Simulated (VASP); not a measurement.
# GaSb (F-43m) in VASP: notebook, part 2 of 2

VASP 6.6.1. Earlier steps stand in the parts before.

## 3. Relaxation of cell and atoms, PBE

Input file INCAR:

```
PREC = Accurate ; ENCUT = 600
EDIFF = 1E-6 ; ISMEAR = 0
SIGMA = 0.03 ; LREAL = False
LASPH = True ; NELM = 80
ALGO = Normal ; ISIF = 3
LWAVE = False ; LCHARG = False
GGA = PE ; IBRION = 2
NSW = 90 ; EDIFFG = -0.01
```

Input file KPOINTS:

```
Automatic mesh
0
Gamma
  10 10 10
```

Input file POSCAR:

```
GaSb
1.0
    0.0000000000      3.0590000000      3.0590000000
    3.0590000000      0.0000000000      3.0590000000
    3.0590000000      3.0590000000      0.0000000000
Ga Sb
1 1
Direct
    0.0000000000      0.0000000000      0.0000000000
    0.2500000000      0.2500000000      0.2500000000
```

Potentials or basis: VASP PAW PBE potentials, release 64 (Ga_d, Sb).

Launch:

```sh
> cat potpaw_PBE.64/Ga_d/POTCAR potpaw_PBE.64/Sb/POTCAR > POTCAR
> mpirun -np 1 vasp_std > vasp.out
```

OUTCAR:

```text
PREC = Accurate
   ENCUT = 600
   EDIFF = 1E-6
   ISMEAR = 0
   LREAL = False
   LASPH = True
   NELM = 80
   ISIF = 3
   GGA = PE
   IBRION = 2
   NSW = 90
   EDIFFG = -0.01

 ion  position               nearest neighbor table
   1  0.000  0.000  0.000-   2 2.65   2 2.65   2 2.65   2 2.65
   2  0.250  0.250  0.250-   1 2.65   1 2.65   1 2.65   1 2.65

  LATTYP: Found a face centered cubic cell.
 ALAT       =     6.1180000000

  Lattice vectors:

 A1 = (   0.0000000000,   3.0590000000,   3.0590000000)
 A2 = (   3.0590000000,   0.0000000000,   3.0590000000)
 A3 = (   3.0590000000,   3.0590000000,   0.0000000000)

Analysis of symmetry for initial positions (statically):
=====================================================================
 Subroutine PRICEL returns:
 Original cell was already a primitive cell.

 Routine SETGRP: Setting up the symmetry group for a
 face centered cubic supercell.

 Subroutine GETGRP returns: Found 24 space group operations
 (whereof 24 operations were pure point group operations)
 out of a pool of 48 trial point group operations.

The static configuration has the point symmetry T_d .

Analysis of symmetry for dynamics (positions and initial velocities):
=====================================================================
 Subroutine PRICEL returns:
[... 154 lines left out ...]
  ext. energy  EPLUGINS =         0.00000000
  ---------------------------------------------------
  free energy    TOTEN  =        -7.35107004 eV

  energy without entropy =       -7.35103146  energy(sigma->0) =       -7.35105075

 E-fermi :   4.8959     XC(G=0):  -9.0893

 val. band max:        4.8694818482   @ k =   0.0000   0.0000   0.0000
 cond. band min:       4.9058020190   @ k =   0.0000   0.0000   0.0000
 fundamental gap:      0.0363201708
 Fermi energy:         4.8958803672

 k-point     1 :       0.0000    0.0000    0.0000
  band No.  band energies     occupation
      1     -10.1651      2.00000
      2     -10.1651      2.00000
      3     -10.1651      2.00000
      4     -10.1154      2.00000
      5     -10.1154      2.00000
      6      -6.6068      2.00000
      7       4.8695      1.78669
      8       4.8695      1.78666
      9       4.8695      1.78666
     10       4.9058      0.63999
     11       7.6459      0.00000
     12       7.6459      0.00000
     13       7.6459      0.00000
[... 439 lines left out ...]
--------------------------------------- Ionic step        3  -------------------------------------------

 number of electron      17.9999991 magnetization

 Free energy of the ion-electron system (eV)
  ---------------------------------------------------
  ext. energy  EPLUGINS =         0.00000000
  ---------------------------------------------------
  free energy    TOTEN  =        -7.37115051 eV

  energy without entropy =       -7.37110424  energy(sigma->0) =       -7.37112738

 E-fermi :   4.3999     XC(G=0):  -8.8803

 val. band max:        4.3908130219   @ k =   0.0000   0.0000   0.0000
 cond. band min:       4.6985191420   @ k =   0.5000   0.0000   0.0000
 fundamental gap:      0.3077061201
 Fermi energy:         4.3999497442

 k-point     1 :       0.0000    0.0000    0.0000
  band No.  band energies     occupation
      1     -10.5556      2.00000
      2     -10.5556      2.00000
      3     -10.5556      2.00000
      4     -10.5129      2.00000
      5     -10.5129      2.00000
      6      -6.7614      2.00000
      7       4.0917      2.00000
      8       4.3908      1.33336
      9       4.3908      1.33332
     10       4.3908      1.33332
     11       7.1788      0.00000
     12       7.1788      0.00000
     13       7.1788      0.00000
[... 397 lines left out ...]
  FREE ENERGIE OF THE ION-ELECTRON SYSTEM (eV)
  ---------------------------------------------------
  free  energy   TOTEN  =        -7.3711505146 eV

  energy  without entropy=       -7.3711042359  energy(sigma->0) =       -7.37112738

 reached required accuracy - stopping structural energy minimisation
```

Run time: 54 s. Hardware: 1 thread of Intel Xeon Platinum 8488C (Sapphire Rapids), shared host; peak memory 0.23 GiB.

What came out:

```
Free energy                            : -7.3712 eV
Relaxed volume                         : 30.03 Å³/atom
Relaxed cell                           : a = 4.396 Å, b = 4.396 Å, c = 4.396 Å, α = 60.00°, β = 60.00°, γ = 60.00°
Space group after relaxing (to 0.05 Å) : F-43m (No. 216)
Energy gained by relaxing              : 10.0 meV/atom
Ionic steps                            : 3
Pressure after relaxing                : 0.0 GPa
Band gap on the k mesh                 : none (metal or under the smearing width)
```

Step by step:
```csv
step,energy change (eV),largest force (eV/Å),pressure (GPa),volume (Å³)
1,0.0000,0.0000,2.38,57.25
2,-0.0186,0.0000,-0.54,60.85
3,-0.0201,0.0000,-0.02,60.07
```

Final structure:
```cif
data_structure
_symmetry_space_group_name_H-M 'P 1'
_symmetry_Int_Tables_number 1
_cell_length_a 4.3960
_cell_length_b 4.3960
_cell_length_c 4.3960
_cell_angle_alpha 60.000
_cell_angle_beta 60.000
_cell_angle_gamma 60.000
_cell_volume 60.07
loop_
_atom_site_label
_atom_site_type_symbol
_atom_site_fract_x
_atom_site_fract_y
_atom_site_fract_z
_atom_site_occupancy
Ga1 Ga 0.00000 0.00000 0.00000 1
Sb1 Sb 0.25000 0.25000 0.25000 1
```

Levels at points of the mesh, in eV from the Fermi level:
```csv
k point,band 7,band 8,band 9,band 10,band 11,band 12
"(0.00, 0.00, 0.00)",-0.31,-0.01,-0.01,-0.01,2.78,2.78
"(0.50, 0.00, 0.00)",-6.15,-1.09,-1.09,0.30,3.74,3.74
"(0.50, 0.50, 0.00)",-6.61,-2.42,-2.42,0.94,1.33,8.36
```

Caveat: this crystal is a semiconductor, whose small gap the functional closes, so the metal is an error of the method.

## 4. Relaxation of cell and atoms, PBE

This run uses another cell than the first one, of 30.03 Å³/atom, 1.049 times its volume.

Input file INCAR:

```
PREC = Accurate ; ENCUT = 600
EDIFF = 1E-7 ; ISMEAR = 0
SIGMA = 0.03 ; LREAL = False
LASPH = True ; NELM = 80
ALGO = Normal ; ISIF = 3
LWAVE = False ; LCHARG = False
GGA = PE ; IBRION = 2
NSW = 90 ; EDIFFG = -0.005
```

KPOINTS is that of step 3.

Input file POSCAR:

```
GaSb                                    
1.0
    0.0000000000      3.1084296416      3.1084296416
    3.1084296416      0.0000000000      3.1084296416
    3.1084296416      3.1084296416      0.0000000000
  Ga              Sb            
     1     1
Direct
     0.0000000000000000    0.0000000000000000    0.0000000000000000
     0.2500000000000000    0.2500000000000000    0.2500000000000000
```

Potentials or basis: VASP PAW PBE potentials, release 64 (Ga_d, Sb).

Launch:

```sh
> cat potpaw_PBE.64/Ga_d/POTCAR potpaw_PBE.64/Sb/POTCAR > POTCAR
> mpirun -np 1 vasp_std > vasp.out
```

OUTCAR:

```text
PREC = Accurate
   ENCUT = 600
   EDIFF = 1E-7
   ISMEAR = 0
   LREAL = False
   LASPH = True
   NELM = 80
   ISIF = 3
   GGA = PE
   IBRION = 2
   NSW = 90
   EDIFFG = -0.005

 ion  position               nearest neighbor table
   1  0.000  0.000  0.000-   2 2.69   2 2.69   2 2.69   2 2.69
   2  0.250  0.250  0.250-   1 2.69   1 2.69   1 2.69   1 2.69

  LATTYP: Found a face centered cubic cell.
 ALAT       =     6.2168592832

  Lattice vectors:

 A1 = (   0.0000000000,   3.1084296416,   3.1084296416)
 A2 = (   3.1084296416,   0.0000000000,   3.1084296416)
 A3 = (   3.1084296416,   3.1084296416,   0.0000000000)

Analysis of symmetry for initial positions (statically):
=====================================================================
 Subroutine PRICEL returns:
 Original cell was already a primitive cell.

 Routine SETGRP: Setting up the symmetry group for a
 face centered cubic supercell.

 Subroutine GETGRP returns: Found 24 space group operations
 (whereof 24 operations were pure point group operations)
 out of a pool of 48 trial point group operations.

The static configuration has the point symmetry T_d .

Analysis of symmetry for dynamics (positions and initial velocities):
=====================================================================
 Subroutine PRICEL returns:
 Original cell was already a primitive cell.

 Routine SETGRP: Setting up the symmetry group for a
 face centered cubic supercell.

 Subroutine GETGRP returns: Found 24 space group operations
 (whereof 24 operations were pure point group operations)
 out of a pool of 48 trial point group operations.

The dynamic configuration has the point symmetry T_d .

 Subroutine INISYM returns: Found 24 space group operations
 (whereof 24 operations are pure point group operations),
 and found     1 'primitive' translations

----------------------------------------------------------------------------------------

                                     Primitive cell

[... 121 lines left out ...]
 conjugate gradient relaxation of ions
 non-spin polarized calculation
 Gauss-broadening in eV      SIGMA  =   0.03
  energy-cutoff  :      600.00
  volume of cell :       60.07
 maximum number of plane-waves:      2044
   NGX = 17   NGY = 17   NGZ = 17

 number of electron      17.9999991 magnetization

 Free energy of the ion-electron system (eV)
  ---------------------------------------------------
  ext. energy  EPLUGINS =         0.00000000
  ---------------------------------------------------
  free energy    TOTEN  =        -7.37144397 eV

  energy without entropy =       -7.37139769  energy(sigma->0) =       -7.37142083

 E-fermi :   4.3997     XC(G=0):  -8.8807

 val. band max:        4.3905859396   @ k =   0.0000   0.0000   0.0000
 cond. band min:       4.6982431567   @ k =   0.5000   0.0000   0.0000
 fundamental gap:      0.3076572171
 Fermi energy:         4.3997226437

 k-point     1 :       0.0000    0.0000    0.0000
  band No.  band energies     occupation
      1     -10.5558      2.00000
      2     -10.5558      2.00000
      3     -10.5558      2.00000
      4     -10.5131      2.00000
      5     -10.5131      2.00000
      6      -6.7617      2.00000
      7       4.0915      2.00000
      8       4.3906      1.33336
      9       4.3906      1.33332
     10       4.3906      1.33332
     11       7.1787      0.00000
     12       7.1788      0.00000
     13       7.1788      0.00000
[... 354 lines left out ...]
  band No.  band energies     occupation
      1     -10.5855      2.00000
      2     -10.5403      2.00000
      3     -10.5399      2.00000
      4     -10.5198      2.00000
      5     -10.5104      2.00000
      6      -5.2595      2.00000
      7      -1.0837      2.00000
      8       2.0593      2.00000
      9       2.3514      2.00000
     10       5.6714      0.00000
     11       6.6894      0.00000
     12      10.4048      0.00000
     13      10.9097      0.00000

 [... further k-points ...]

------------------------ aborting loop because EDIFF is reached ----------------------------------------

  FORCE on cell =-STRESS in cart. coord.  units (eV):
  Direction    XX          YY          ZZ          XY          YZ          ZX
  --------------------------------------------------------------------------------------
  -------------------------------------------------------------------------------------
  Total       -0.0036455     -0.0036455     -0.0036455      0.0000000      0.0000000     -0.0000000
  in kB       -0.0972329     -0.0972329     -0.0972329      0.0000000      0.0000000     -0.0000000
  external PRESSURE =      -0.0972329 kB  Pullay stress =       0.0000000 kB

 VOLUME and BASIS-vectors are now :
 -----------------------------------------------------------------------------
  energy-cutoff  :      600.00
  volume of cell :       60.07
      direct lattice vectors                 reciprocal lattice vectors
     0.000000000  3.108429642  3.108429642    -0.160852925  0.160852925  0.160852925
     3.108429642  0.000000000  3.108429642     0.160852925 -0.160852925  0.160852925
     3.108429642  3.108429642  0.000000000     0.160852925  0.160852925 -0.160852925

 POSITION                                       TOTAL-FORCE (eV/Angst)
 -----------------------------------------------------------------------------------
      0.00000      0.00000      0.00000        -0.000000     -0.000000      0.000000
      1.55421      1.55421      1.55421         0.000000      0.000000     -0.000000
 -----------------------------------------------------------------------------------
    total drift:                                0.000001      0.000001      0.000001

  FREE ENERGIE OF THE ION-ELECTRON SYSTEM (eV)
  ---------------------------------------------------
  free  energy   TOTEN  =        -7.3714439655 eV

  energy  without entropy=       -7.3713976868  energy(sigma->0) =       -7.37142083

 reached required accuracy - stopping structural energy minimisation
```

Run time: 29 s. Hardware: 1 thread of Intel Xeon Platinum 8488C (Sapphire Rapids), shared host; peak memory 0.23 GiB.

What came out:

```
Free energy             : -7.3714 eV
Pressure after relaxing : 0.0 GPa
Band gap on the k mesh  : none (metal or under the smearing width)
```

Final structure:
```
Ga Sb
1.0
     0.00000    3.10843    3.10843
     3.10843    0.00000    3.10843
     3.10843    3.10843    0.00000
Ga Sb
1 1
Direct
  0.00000 0.00000 0.00000
  0.25000 0.25000 0.25000
```

Caveat: the relaxation stopped at its first step, so nothing moved; this crystal is a semiconductor, whose small gap the functional closes, so the metal is an error of the method. The run has no spin-orbit coupling, so splittings on Sb are missing.

## 5. Relaxation of cell and atoms, PBEsol

Input file INCAR:

```
SYSTEM = GaSb
PREC     = Accurate       ! precision mode
ENCUT    = 600            ! plane-wave cutoff, eV
EDIFF    = 1E-6           ! SCF threshold, eV
ISMEAR   = 0              ! smearing method
SIGMA    = 0.03           ! smearing width, eV
LREAL    = .False.        ! projectors in reciprocal space
LASPH    = .True.         ! aspherical terms in the spheres
NELM     = 80             ! most SCF steps
ALGO     = Normal         ! electronic algorithm
ISIF     = 3              ! what is computed and relaxed
LWAVE    = .False.        ! write WAVECAR
LCHARG   = .False.        ! write CHGCAR
GGA      = PS             ! functional
IBRION   = 2              ! ionic algorithm
NSW      = 90             ! ionic steps
EDIFFG   = -0.01          ! ionic threshold
KPAR     = 8
```

Input file KPOINTS:

```
Automatic mesh
0
Gamma
  10 10 10
  0 0 0
```

Input file POSCAR:

```
GaSb
1.0
    0.0000000000      3.0590000000      3.0590000000
    3.0590000000      0.0000000000      3.0590000000
    3.0590000000      3.0590000000      0.0000000000
Ga Sb
1 1
Direct
    0.0000000000      0.0000000000      0.0000000000
    0.2500000000      0.2500000000      0.2500000000
```

Launch:

```sh
> cat potpaw_PBE.64/Ga_d/POTCAR potpaw_PBE.64/Sb/POTCAR > POTCAR
> mpirun -np 8 vasp_std > vasp.out
```

Wall time 21 s (8 MPI ranks of Intel Xeon Platinum 8488C (Sapphire Rapids), shared host); peak memory 0.25 GiB.

Results (log left out):

```yaml
Free_energy: -8.1534 eV
Relaxed_volume: 28.56 Å³/atom
Relaxed_cell: a = 4.323 Å, b = 4.323 Å, c = 4.323 Å, α = 60.00°, β = 60.00°, γ = 60.00°
Space_group_after_relaxing_to_0.05_Å: F-43m (No. 216)
Energy_gained_by_relaxing: 0.0 meV/atom
Ionic_steps: 2
Pressure_after_relaxing: 0.0 GPa
Band_gap_on_the_k_mesh: none (metal or under the smearing width)
```

Final structure:
```yaml
crystal:
  lattice:
    - [0.00000, 3.05656, 3.05656]
    - [3.05656, 0.00000, 3.05656]
    - [3.05656, 3.05656, 0.00000]
  atoms:
    - { symbol: Ga, position: [0.00000, 0.00000, 0.00000] }
    - { symbol: Sb, position: [0.25000, 0.25000, 0.25000] }
```

Levels at points of the mesh, in eV from the Fermi level:
| k point | band 5 | band 6 | band 7 | band 8 | band 9 | band 10 | band 11 | band 12 | band 13 |
| --- | --- | --- | --- | --- | --- | --- | --- | --- | --- |
| (0.00, 0.00, 0.00) | -14.97 | -11.54 | -0.02 | -0.02 | -0.02 | -0.01 | 2.74 | 2.74 | 2.74 |
| (0.50, 0.00, 0.00) | -14.97 | -9.90 | -6.42 | -1.18 | -1.18 | 0.34 | 3.70 | 3.70 | 6.30 |
| (0.50, 0.50, 0.00) | -14.96 | -9.07 | -6.86 | -2.61 | -2.61 | 0.82 | 1.14 | 8.67 | 8.67 |

Caveat: the PAW data sets were made with another functional, which shifts forces and pressure a little; this crystal is a semiconductor, whose small gap the functional closes, so the metal is an error of the method. The run has no spin-orbit coupling, so splittings on Sb are missing.

## 6. Overview

| task | level | potentials or basis | cell | k mesh | cutoff (eV) | gap on the mesh (eV) | pressure (GPa) |
| --- | --- | --- | --- | --- | --- | --- | --- |
| relaxation of the atoms | PBE | VASP PAW PBE potentials, release 64 (Ga, Sb) | atoms relaxed from: a relaxed cell with its volume scaled by 1.06 | 5 × 5 × 5 | 300 | none | -2.3 |
| relaxation of cell and atoms | PBE | VASP PAW PBE potentials, release 64 (Ga_d, Sb) | relaxed | 10 × 10 × 10 | 600 | none | 0.0 |
| relaxation of cell and atoms | PBEsol | VASP PAW PBE potentials, release 64 (Ga_d, Sb) | relaxed | 10 × 10 × 10 | 600 | none | 0.0 |

Alike in all rows: no spin polarisation; smearing gaussian 0.03 eV.

Caveats: the relaxation stopped at its first step, so nothing moved (some runs); this crystal is a semiconductor, whose small gap the functional closes, so the metal is an error of the method (some runs); the PAW data sets were made with another functional, which shifts forces and pressure a little (some runs).

Total energies depend on the potentials used, so only differences within one code and one set of settings carry meaning.
